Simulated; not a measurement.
# FePbO3 (Pm-3m): relaxation of cell and atoms with r2SCAN

Aim: the relaxation of cell and atoms of FePbO3 with r2SCAN.

Everything below comes from runs of the program. Logs are shortened: lines on timing, memory, paths and dates and some standing lists are left out, and cuts for length are marked.

### 1 The crystal as given

Symmetry: Pm-3m, No. 221, cubic system. The conventional cell has a = 3.948 Å, b = 3.948 Å, c = 3.948 Å, α = 90.00°, β = 90.00°, γ = 90.00°. Around Pb (site symmetry m-3m) lie 12 O at 2.79 Å. Around Fe (site symmetry m-3m) lie 6 O at 1.97 Å. O (site symmetry 4/mmm) is surrounded by 2 Fe at 1.97 Å.

Measurements of this composition are mostly on another form, of space group No. 63.

### 2 Relaxation of cell and atoms, r2SCAN, collinear spin, ferromagnetic start

Contents of input.yaml:

```yaml
crystal:
  lattice:
    - [3.947544, 0.0, 0.0]
    - [0.0, 3.947544, 0.0]
    - [0.0, 0.0, 3.947544]
  atoms:
    - { symbol: Pb, position: [0.0, 0.0, 0.0] }
    - { symbol: Fe, position: [0.5, 0.5, 0.5], spin: 3.0 }
    - { symbol: O, position: [0.0, 0.5, 0.5] }
    - { symbol: O, position: [0.5, 0.0, 0.5] }
    - { symbol: O, position: [0.5, 0.5, 0.0] }
hamiltonian:
  xc: r2scan
  pseudopotentials: { kind: paw }
magnetization:
  spin_polarized: true
kpoints:
  mp_grid: { grid: [7, 7, 7] }
scf:
  occupations: { method: fermi_dirac, width: 0.05 }
output:
  forces: true
  stress: true
  eigenvalues: true
  write_density: true
  write_potential: true
  elf: true
  volumetric_format: npy
relax:
  f_tol: 0.01
  max_steps: 40
  cell: { stress_tol: 0.05 }
```

Potentials or basis: built-in PAW.

Launch:

```
dft run input.yaml --threads 2 --pin off --max-ram 5632MiB --backend cpu --events-out ev --progress --plain --runs-dir out
```

What it wrote:

```text
Warning: RAYON_NUM_THREADS=2 ignored (pool sized by the plan → 2); use --threads N
Engine: dft, x86_64-unknown-linux-gnu
Pseudopotentials: kind: paw
Pseudopotential: Pb, paw, valence charge 14, recommended cutoff 500 eV (meta_gga), Pb.paw
Pseudopotential: Fe, paw, valence charge 16, recommended cutoff 500 eV (meta_gga), Fe.paw
Pseudopotential: O, paw, valence charge 6, recommended cutoff 500 eV (meta_gga), O.paw
Functional definition: r2SCAN
  parameter k0 = 0.174
  parameter k1 = 0.065
  parameter a1 = 4.9479
  exchange = r2scan_x(k0 = k0, k1 = k1, a1 = a1)
  correlation = r2scan_c
Crystal: 5 atoms, lattice volume = 61.515 Å³
Basis set: ecut = 500 eV, 1551 PW (Γ), exchange–correlation on 120×120×120 points (64 copies of the dense FFT grid, shifted against one another)
Bands: 31, of which v1, the nominal top of the filled ones, is band 24 counted from 1 (23 counted from 0)
Symmetry: 48 space group operations
Space group: Pm-3m (ITA 221), of the structure as read, at distance tolerance 3.9e-5 Å
Magnetic group: BNS 221.92 (UNI 1594), of the structure as read, at distance tolerance 3.9e-5 Å
k-points: 20 of 343
Non-local potential: Pb, projectors of the file, l = 0: 2, l = 1: 2, l = 2: 2, l = 3: 2
Non-local potential: Fe, projectors of the file, l = 0: 3, l = 1: 2, l = 2: 3, l = 3: 1
Non-local potential: O, projectors of the file, l = 0: 2, l = 1: 2, l = 2: 1
PAW form: soft (Blöchl's): semilocal exchange-correlation on the pseudo side does not see the compensation charge
PAW frozen core: Pb, regenerated for the run's functional (the file was generated under x = pbe(κ = 0.804, μ = 0.2195149727645171), c = pbe(β = 0.06672455060314922))
PAW frozen core: Fe, regenerated for the run's functional (the file was generated under x = pbe(κ = 0.804, μ = 0.2195149727645171), c = pbe(β = 0.06672455060314922))
PAW frozen core: O, regenerated for the run's functional (the file was generated under x = pbe(κ = 0.804, μ = 0.2195149727645171), c = pbe(β = 0.06672455060314922))
PAW one-centre angular grid: Pb, 590 points (default); XC on 160 Gauss nodes
PAW one-centre angular grid: Fe, 590 points (default); XC on 160 Gauss nodes
PAW one-centre angular grid: O, 302 points (default); XC on 160 Gauss nodes
Initial density: superposition of atomic densities (chi_scale 0.1, normalization cell, long waves kept (reshape's long-wave potential 0.00 eV rms))
Starting moments: Σ|m| = 3 μB on 1 of 5 sites
Initial wavefunctions: pseudopotential atomic-orbital guess
Functional: x = r2scan, c = r2scan; τ floored in thin density (d = 2e-4 eV/Å³)
SCF iter   1: F=—  HF=-18110.737686 eV  |F-HF|=—  |Δ(HF+E_count)|=         —  Δρ=7.27e-2 (↑7.27e-2 ↓2.27e-2)  dr2=4.15e0  dr2_τ=4.00e-2  dr2_m=7.28e-1  M=3.514 μB ∫|m|=3.592 μB  β_m=1.00  ethr=3.10e-3  ⟨swp⟩=6.2  Hψ=4913  notcnv=0
Mixer restart at iter 1: flushing history
preconditioner: auto → Kerker (q_TF=auto, 2.618 Å⁻¹)  [metal: Δε(μ)=0.004 eV  Ē_g=13.612 eV  σ=0.050 eV  W_gap=0.02  n_scr=18 (ndim 8)  ℏωp=29.9 eV  f_vac=0.000  D(μ)=3.40/eV (n_scr^D=26)]
spin=Collinear: Kerker preconditioning applied to the charge; magnetization (m = ρ↑ − ρ↓) channel mixes plain (no charge-response kernel on spin).
[... 103 lines left out ...]
Spin contamination: 0.0899 ħ² per cell (⟨S²⟩ above its minimum at these occupations)
Per-site moments (μB) at R_I (Å): [(0.019846889457070943, 1.1270136120527896), (3.215573121628453, 0.7969189675720725), (0.14497455338440426, 0.7969189675720726), (0.14497455338440424, 0.7969189675720725), (0.14497455338440424, 0.7969189675720725)]
Free energy (F): -18111.357910 eV
Harris-Foulkes:  -18111.357910 eV  (|F-HF|=3.64e-12)
Internal energy: -18111.351741 eV  (E = F + TS)
E sigma→0 (E₀):  -18111.354825 eV
Entropy (-TS):   -0.006170 eV (-1.234 meV/atom)
Fermi energy:    11.388394 eV
--- Per-component energies (eV) ---
  E_band       = -342.784090
  E_kinetic    = 1152.650798
  E_local      = -4413.752236  (includes V_loc(G=0)·N_el)
  E_nonlocal   = 714.386994
  E_hartree    = 1773.575647
  E_xc         = -542.171637
  E_vxc        = -628.922537  (∫ρ·V_xc dr)
  E_paw        = -12281.976989  (= ΣΔE_a)
  E_vpaw       = -756.324248  (= ΣTr[D̂ρ^β])
  E_aug_tail   = 0.003506  (compensation charges beyond the density's cutoff)
  E_vtau       = 42.022232  (kinetic-family band-sum trace: ∫τ·v_τ [+ j·A + Jᵃ·Aᵃ] dr)
  E_ewald      = -4514.648028
  E_core_change = 0.580205  (= ΣΔE_core)
  E_smearing   = -0.006170  (= −TS)
  E_closure    = -0.000000  (closes the sum)
  Σ components = -18111.357910   (vs F -18111.357910, Δ=0.00e0)
--- Forces (eV/Å), atoms counted from 1 ---
  atom   1  Pb    -0.00000000    -0.00000000    -0.00000000
  atom   2  Fe    -0.00000000    -0.00000000    -0.00000000
  atom   3  O      0.00000000    -0.00000000    -0.00000000
  atom   4  O      0.00000000    -0.00000000    -0.00000000
  atom   5  O      0.00000000     0.00000000     0.00000000
  max |Σ_I F_I| component: 7.89e-30 eV/Å
--- Stress (GPa, compression-positive) ---
        0.007685       0.000000       0.000000
        0.000000       0.007685       0.000000
        0.000000       0.000000       0.007685
  P = ⅓ Tr σ = 0.0077 GPa (0.077 kbar)
--- Band table (eV; the first three rows and the last of 40) ---
  k-point 0 ↑: bands = ["-83.4497", "-48.0485", "-48.0485", "-48.0485", "-8.7460", "-7.1300", "-7.1300", "-4.7180", "-4.7180", "-4.7180", "-4.6572", "-4.6572", "5.5728", "6.0377", "6.0377", "6.0377", "6.4917", "6.4917", "6.4917", "8.0923", "8.0923", "9.1783", "9.1783", "9.1783", "9.6192", "9.6192", "9.6192", "19.8253", "19.8253", "19.8253", "20.9957"]
  k-point 1 ↑: bands = ["-83.4497", "-48.0488", "-48.0484", "-48.0484", "-8.6528", "-7.1525", "-7.1040", "-4.7298", "-4.7298", "-4.7172", "-4.6912", "-4.6508", "4.7879", "5.9348", "5.9348", "6.1286", "6.4911", "6.6112", "6.6112", "8.0921", "8.2908", "9.1416", "9.2585", "9.2585", "9.6194", "9.6194", "10.2315", "18.4676", "19.5425", "19.5425", "21.4594"]
  k-point 2 ↑: bands = ["-83.4497", "-48.0494", "-48.0484", "-48.0484", "-8.4094", "-7.2364", "-7.0428", "-4.7704", "-4.7559", "-4.7559", "-4.7153", "-4.6366", "4.0825", "5.2325", "5.7602", "5.7602", "6.4898", "6.8418", "6.8418", "8.0916", "9.0617", "9.4098", "9.4098", "9.4783", "9.6330", "9.6330", "11.0089", "16.5370", "18.9666", "18.9666", "22.4866"]
  k-point 19 ↓: bands = ["-78.1419", "-42.8023", "-42.8023", "-42.8023", "-7.1219", "-7.0353", "-7.0353", "-4.6667", "-4.6667", "-4.4678", "-4.4527", "-4.4527", "4.5518", "4.7554", "5.6849", "5.6849", "6.1801", "6.1801", "7.0142", "10.8112", "10.8112", "10.8432", "12.8819", "12.9025", "12.9025", "16.0240", "16.0240", "18.5262", "18.9353", "18.9353", "23.6409"]
--- Relaxed structure (4 steps of the walk, 4 accepted, 1 SCFs on fresh bases) ---
  F+E_penalty+E_count = -18111.35791022 eV   max|allowed force component| = 3.839e-30 eV/Å   (the final SCF, on the basis selected at the relaxed cell)
  cell:  # Å, volume = 57.6847 Å³
    - [3.863849539743382, -6.620384183831125e-35, -6.419766481290786e-34]
    - [-6.620384183831125e-35, 3.8638495397433816, 0.0]
    - [-2.5679065925163143e-34, 0.0, 3.8638495397433816]
  atoms:
    - { symbol: Pb, position: [-1.301014804400822e-35, 2.350466199397814e-37, 5.895223332451081e-36] }
    - { symbol: Fe, position: [0.5, 0.5, 0.5] }
    - { symbol: O, position: [3.252537011007408e-36, 0.5, 0.5] }
    - { symbol: O, position: [0.5, -7.813711960012944e-37, 0.5] }
    - { symbol: O, position: [0.5, 0.5, -1.7279102870985687e-36] }
```

rho_z.tsv:

```text
# z_ang	rho[e/angstrom^3]	rho_spin[e/angstrom^3]
# format = dft-planar-average/11
# lattice	3.863849540	-0.000000000	-0.000000000
# lattice	-0.000000000	3.863849540	0.000000000
# lattice	-0.000000000	0.000000000	3.863849540
# sites	5
# site	82	-0.000000000	0.000000000	0.000000000
# site	26	1.931924770	1.931924770	1.931924770
# site	8	-0.000000000	1.931924770	1.931924770
# site	8	1.931924770	-0.000000000	1.931924770
# site	8	1.931924770	1.931924770	-0.000000000
0.000000	1.222190e0	2.563834e-2
0.128795	1.157852e0	2.080652e-2
0.257590	9.905226e-1	1.136966e-2
0.386385	7.774387e-1	4.324545e-3
0.515180	5.727977e-1	6.707688e-4
0.643975	4.109913e-1	-7.167618e-4
[... 22 lines left out ...]
3.606260	9.905226e-1	1.136966e-2
3.735055	1.157852e0	2.080652e-2
```

Wall time 47 s (2 threads of Intel Xeon Platinum 8259CL at 2.50GHz (Skylake/Cascade Lake), shared host); peak memory 0.61 GiB.

Results:

```yaml
Free_energy: -18111.3579 eV
Relaxed_volume: 11.54 Å³/atom
Relaxed_cell: a = 3.864 Å, b = 3.864 Å, c = 3.864 Å, α = 90.00°, β = 90.00°, γ = 90.00°
Space_group_after_relaxing_to_0.05_Å: Pm-3m (No. 221)
Energy_gained_by_relaxing: 24.5 meV/atom
Ionic_steps: 5
Pressure_after_relaxing: 0.0 GPa
Band_gap_on_the_k_mesh: none (metal or under the smearing width)
Net_moment: 3.98 μB per cell
Absolute_moment: 4.09 μB per cell
Site_moments: Pb +0.02; Fe +3.22; O +0.14 μB
```

The path:
```tsv
step	energy change (eV)	largest force (eV/Å)	volume (Å³)
1	0.0000	0.0000	61.51
2	-0.1211	0.0000	58.32
3	-0.1252	0.0000	57.63
4	-0.1252	0.0000	57.68
5	-0.1223	0.0000	57.68
```

Final structure:
```
Pb Fe O
1.0
     3.86385    0.00000    0.00000
     0.00000    3.86385    0.00000
     0.00000    0.00000    3.86385
Pb Fe O
1 1 3
Direct
  0.00000 0.00000 0.00000
  0.50000 0.50000 0.50000
  0.00000 0.50000 0.50000
  0.50000 0.00000 0.50000
  0.50000 0.50000 0.00000
```

Levels at points of the mesh, in eV from the Fermi level:
Spin up:
```
           k point  band 22  band 23  band 24  band 25  band 26  band 27  band 28  band 29  band 30  band 31
(0.00, 0.00, 0.00)    -2.21    -2.21    -2.21    -1.77    -1.77    -1.77     8.44     8.44     8.44     9.61
```
Spin down:
```csv
k point,band 19,band 20,band 21,band 22,band 23,band 24,band 25,band 26
"(0.00, 0.00, 0.00)",-1.71,-1.55,-1.55,-1.55,0.06,0.06,0.06,0.99
```

Caveat: the magnetic or orbital state may not be the lowest; the plane-wave basis is chosen anew once the cell has moved, so the energies of steps on either side of that aren't comparable; a cell with one magnetic atom can't hold antiferromagnetic order, which such compounds often take; semilocal functionals often make such compounds metallic where correlation or magnetic order opens a gap, which also shifts bond lengths; the PAW data sets come from PBE, with cores solved anew for the run's functional, which leaves a small shift of forces and pressure.
